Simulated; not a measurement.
Crystal: CaF2 (Fluorite).

```
Ca F
1.0
     0.00000    2.73100    2.73100
     2.73100    0.00000    2.73100
     2.73100    2.73100    0.00000
Ca F
1 2
Direct
  0.00000 0.00000 0.00000
  0.75000 0.75000 0.75000
  0.25000 0.25000 0.25000
```

```yaml
Program: an electronic-structure code
Task: single point
Functional: PBE
Potentials_or_basis: all-electron LAPW, scalar-relativistic
Cutoff: 260 eV (chosen from the basis error)
Basis_error_allowed: 0.001 eV/atom
k_mesh: 8 × 8 × 8
Occupations: fermi-dirac, width 0.05 eV
Spin: no spin polarisation
```

On this cell: pressure 2.2 GPa; largest force zero by symmetry; band gap on the k mesh 7.29 eV, indirect (least direct gap 7.55 eV).

The same run follows on a disturbed copy (atoms moved at random, drawn with an rms of 0.05 Å):

```
Ca F
1.0
     0.00000    2.73100    2.73100
     2.73100    0.00000    2.73100
     2.73100    2.73100    0.00000
Ca F
1 2
Direct
  0.01836 0.99261 0.98939
  0.74299 0.75433 0.75807
  0.25247 0.23975 0.24184
```

Problem. What does the disturbed cell give?

Solution. The energy moves by +7.9 meV/atom; pressure 2.5 GPa; largest force 0.403 eV/Å; band gap on the k mesh 7.27 eV, indirect (least direct gap 7.52 eV).

Forces on the atoms (eV/Å):
```
Ca   0.168 -0.153 -0.211
F   -0.397  0.026  0.064
F    0.230  0.127  0.147
```

Stress tensor (GPa, compression positive):
```
2.61 0.05 0.04
0.05 2.45 0.94
0.04 0.94 2.42
```

A k mesh can miss the band edges.

Of two timed runs behind this (PBE single point; inputs of 3 atoms), the shorter took 2 s of wall time and the longer 23 s, on 2 threads of Intel Xeon 6975P-C (Granite Rapids). Launch command: `dft run input.yaml --threads 2 --pin off --max-ram 6144MiB --backend cpu --events-out ev --progress --plain --runs-dir out`. The hosts were shared, and the program was a development build.
